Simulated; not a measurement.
Runs of the program on InSe. Symmetry: R3m, No. 160, trigonal system. Conventional cell: a = 4.000 Å, b = 4.000 Å, c = 25.320 Å, α = 90.00°, β = 90.00°, γ = 120.00°. In (site symmetry 3m) is surrounded by 3 Se at 2.63 Å and 1 In at 2.82 Å. Around In (site symmetry 3m) lie 3 Se at 2.64 Å and 1 In at 2.82 Å. Se (site symmetry 3m) is surrounded by 3 In at 2.63 Å. Se (site symmetry 3m) is surrounded by 3 In at 2.64 Å.

```csv
task,level,cell,cutoff (eV),smearing,atoms under strain,gap on the mesh (eV),pressure (GPa),relaxed volume (Å³/atom),largest force (eV/Å)
relaxation of cell and atoms,RPBE,relaxed,420,fermi-dirac 0.05 eV,-,1.06,0.0,39.10,0.01
relaxation of cell and atoms,r2SCAN,relaxed,500,fermi-dirac 0.05 eV,-,0.92,0.0,(c),0.01
elastic constants,PBEsol,as given,420,fixed,relaxed,(a),0.1,-,-
relaxation of cell and atoms,revPBE,relaxed,420,fermi-dirac 0.05 eV,-,1.16,0.0,39.82,-
relaxation of cell and atoms,LDA,relaxed,420,fermi-dirac 0.05 eV,-,(b),0.0,27.80,-
```

Alike in all rows: potentials or basis built-in PAW; no spin polarisation; k mesh 8 × 8 × 8.

Q: Fill in the values left out.

A: (a) 0.41; (b) 0.20; (c) 30.74.

Caveats: spin-orbit coupling is left out, which moves the levels of the heavy elements; the PAW data sets come from PBE, with cores solved anew for the run's functional, which leaves a small shift of forces and pressure; the plane-wave basis is chosen anew once the cell has moved, so the energies of steps on either side of that aren't comparable (some runs); the volume moved by over 15 % (some runs).

A k mesh can miss the band edges, and the runs leave out spin-orbit coupling on In, Se.

Runs at the PBE level aren't shown here.

Wall-clock times with 4 atoms in the input: LDA cell relaxation, 1.9 min; r2SCAN cell relaxation, 2.8 min; RPBE cell relaxation, 4.5 min; revPBE cell relaxation, 5.8 min; PBEsol elastic-constant run, 15 min. They ran on 2 threads of Arm Neoverse V1 or Intel Xeon Platinum 8259CL (Skylake/Cascade Lake). Launch command: `dft run input.yaml --threads 2 --pin off --max-ram 5632MiB --backend cpu --events-out ev --progress --plain --runs-dir out`. Each time covers all that its run computed. The hosts were shared, and the program was a development build.
